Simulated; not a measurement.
Crystal: GaAs.

```xyz
4
Lattice="3.9936 0.0000 0.0000 -1.9968 3.4586 0.0000 0.0000 0.0000 6.5861" Properties=species:S:1:pos:R:3 pbc="T T T"
As    1.9885    1.0994    5.7190
As    0.0410    2.3169    2.6172
Ga    1.8894    1.2331    3.2997
Ga   -0.1415    2.3853    6.6333
```

The cell comes from a database or a generator and needn't be the stable form of this composition.

The cell isn't the ideal one: atoms moved at random, drawn with an rms of 0.15 Å.

A run of the program on this cell left the log below. Logs are shortened: lines on timing, memory, paths and dates and some standing lists are left out, and cuts for length are marked.

```text
Warning: RAYON_NUM_THREADS=2 ignored (pool sized by the plan → 2); use --threads N
hamiltonian.pseudopotentials.datasets: crystal makes datasets for this crystal and solves the spheres of its atoms anew in each pass: cutoff 360.0 eV, the density's 1440.0 eV; for an error of 0.50 meV an atom under PBE, 2.0 meV for the cell; an energy difference from a run of another recipe may be off by several times the error for the cell, under r2SCAN by more, where some 0.1 meV an atom stays at smaller errors; Ga in spheres of 1.127 Å, 21 of its electrons in bands; As in spheres of 1.111 Å, 15 of its electrons in bands
band count auto-derived: 45 (N_el = 72.0; filled up to band 37; 44 by the electrons, moments and atoms)
Engine: dft, x86_64-unknown-linux-gnu
Pseudopotentials: kind: all_electron
Pseudopotential: As, paw, valence charge 15, recommended cutoff 360 eV (normal), crystal/all_electron/pbe/scalar/gaussian/As, Koelling and Harmon's equation, gaussian nucleus
Pseudopotential: Ga, paw, valence charge 21, recommended cutoff 360 eV (normal), crystal/all_electron/pbe/scalar/gaussian/Ga, Koelling and Harmon's equation, gaussian nucleus
Functional definition: BLYP
  parameter beta = 0.0042
  parameter a = 0.04918
  parameter b = 0.132
  parameter c = 0.2533
  parameter d = 0.349
  exchange = b88_x(beta = beta)
  correlation = lyp_c(a = a, b = b, c = c, d = d)
a search for the magnetic state begins, with frozen cores and fixed partial waves. It gives no result and prints no iterations
the search for the magnetic state of this step took 12 SCF iterations with frozen cores. It stayed in its first state, in which the spheres begin
Crystal: 4 atoms, lattice volume = 90.968 Å³
Basis set: ecut = 360 eV, 1401 PW (Γ), exchange–correlation on 50×50×90 points (8 copies of the dense FFT grid, shifted against one another)
[... 46 lines left out ...]
Fermi energy:    10.050104 (↑ 11.370514, ↓ 8.729694) eV
--- Per-component energies (eV) ---
  E_band       = -2098.722634
  E_kinetic    = 450.940008
  E_local      = -14436.561354  (includes V_loc(G=0)·N_el)
  E_nonlocal   = -4560.329343
  E_hartree    = 6772.675197
  E_xc         = -207.063888
  E_vxc        = -263.802524  (∫ρ·V_xc dr)
  E_paw        = -237577.171493  (= ΣΔE_a)
  E_vpaw       = -26513.998924  (= ΣTr[D̂ρ^β])
  E_ewald      = -9010.462693
  E_smearing   = -0.135563  (= −TS)
  E_closure    = 29679.686859  (closes the sum)
  Σ components = -228888.422270   (vs F -228888.422270, Δ=0.00e0)
  The terms above E_closure are by the made datasets' own strengths, without shells solved beside the bands.
--- Forces (eV/Å), atoms counted from 1 ---
  atom   1  As    -0.47706544     0.84879261     0.31688813
  atom   2  As    -1.71094980     0.85118721    -1.24147889
  atom   3  Ga     1.63158669    -0.84745127     0.37027028
  atom   4  Ga     0.55642077    -0.85251656     0.55431178
  max |Σ_I F_I| component: 1.20e-5 eV/Å
--- Stress (GPa, compression-positive) ---
       10.707950      -1.668580       2.869490
       -1.668580      11.298119      -2.446521
        2.869490      -2.446521       8.295778
  P = ⅓ Tr σ = 10.1006 GPa (101.006 kbar)
--- Band table (eV; the first three rows and the last of 264) ---
  k-point 0 ↑: bands = ["-133.9186", "-133.7970", "-84.7546", "-84.7528", "-84.7450", "-84.6463", "-84.6219", "-84.6173", "-25.7090", "-25.6966", "-25.6939", "-25.6852", "-25.6839", "-25.6742", "-25.6719", "-25.6656", "-25.6591", "-25.6575", "-5.4329", "-5.3403", "-5.3108", "-5.2402", "-5.2387", "-5.2056", "-5.1760", "-5.1682", "-5.1070", "-5.1068", "-3.2653", "-1.5987", "3.0651", "8.0936", "8.3016", "9.2886", "9.5591", "9.7540", "9.8859", "10.3223", "13.0395", "13.1286"]
  k-point 1 ↑: bands = ["-133.9186", "-133.7970", "-84.7546", "-84.7528", "-84.7450", "-84.6463", "-84.6219", "-84.6173", "-25.7090", "-25.6966", "-25.6939", "-25.6852", "-25.6839", "-25.6742", "-25.6719", "-25.6656", "-25.6591", "-25.6575", "-5.4314", "-5.3392", "-5.3109", "-5.2407", "-5.2389", "-5.2091", "-5.1764", "-5.1678", "-5.1071", "-5.1069", "-3.1050", "-1.9305", "3.7516", "7.4631", "8.1968", "8.4194", "9.3518", "9.5325", "10.3449", "11.3081", "13.1592", "13.2194"]
  k-point 2 ↑: bands = ["-133.9186", "-133.7970", "-84.7546", "-84.7528", "-84.7450", "-84.6463", "-84.6219", "-84.6173", "-25.7090", "-25.6966", "-25.6939", "-25.6852", "-25.6839", "-25.6742", "-25.6719", "-25.6656", "-25.6591", "-25.6575", "-5.4300", "-5.3379", "-5.3110", "-5.2415", "-5.2390", "-5.2126", "-5.1766", "-5.1675", "-5.1072", "-5.1069", "-2.7964", "-2.3876", "5.2015", "5.5993", "8.2976", "8.5792", "9.1115", "9.3724", "10.6486", "11.2442", "13.3208", "13.4780"]
  k-point 131 ↓: bands = ["-133.9004", "-133.7784", "-84.7339", "-84.7324", "-84.7283", "-84.6229", "-84.6037", "-84.5986", "-25.6818", "-25.6630", "-25.6608", "-25.6471", "-25.6463", "-25.6372", "-25.6338", "-25.6228", "-25.6188", "-25.6173", "-5.4138", "-5.3154", "-5.2348", "-5.2289", "-5.2099", "-5.2027", "-5.1293", "-5.1040", "-5.0845", "-5.0690", "-1.1086", "-0.9790", "2.4692", "3.6937", "7.4815", "7.5640", "7.8040", "7.8669", "10.7585", "11.4705", "12.5522", "13.0223"]
```

Question: Write the input and the command behind it.

Answer: Band structure with BLYP, collinear spin, ferromagnetic start. The files as run (others can give the same):

input.yaml
```yaml
crystal:
  lattice:
    - [3.9935904432, 0.0, 0.0]
    - [-1.9967952216, 3.4585507761, 0.0]
    - [0.0, 0.0, 6.58610919]
  atoms:
    - { symbol: As, position_ang: [1.9884645919, 1.0994179549, 5.7189952263], spin: 1.0 }
    - { symbol: As, position_ang: [0.0409922091, 2.316921209, 2.6171880699] }
    - { symbol: Ga, position_ang: [1.8894335329, 1.2330805668, 3.2997263236] }
    - { symbol: Ga, position_ang: [-0.1414789318, 2.3852760065, 6.6333250068] }
kpoints:
  mp_grid: { grid: [8, 8, 4] }
  band_path:
    path:
      - [0.0, 0.0, 0.0]
      - [0.5, 0.0, 0.0]
      - [0.3333333333, 0.3333333333, 0.0]
      - [0.0, 0.0, 0.0]
      - [0.0, 0.0, 0.5]
      - [0.5, 0.0, 0.5]
      - [0.3333333333, 0.3333333333, 0.5]
      - [0.0, 0.0, 0.5]
    npoints: 8
scf:
  occupations: { method: fermi_dirac, width: 0.15 }
hamiltonian:
  xc: blyp
  pseudopotentials: { kind: all_electron, datasets: crystal }
magnetization:
  spin_polarized: true
  initial_magnetization: 1.0
  spin_locking: { lock_magnetization: hard }
output:
  forces: true
  stress: true
  eigenvalues: true
  elf: true
  volumetric_format: npy
```

Potentials or basis: all-electron PAW datasets made for the crystal.
Command:
```sh
$ dft run input.yaml --threads 2 --pin off --max-ram 5120MiB --backend cpu --events-out ev --progress --plain --runs-dir out
```

Caveat: the total moment is fixed, so each spin has its own Fermi level.

The BLYP band structure behind this (4 atoms in its input) took 3.4 min (wall time) on 2 threads of Intel Xeon 6975P-C (Granite Rapids), with a peak memory of 4.7 GiB. The host was shared, so the time is rough. The program was a development build.
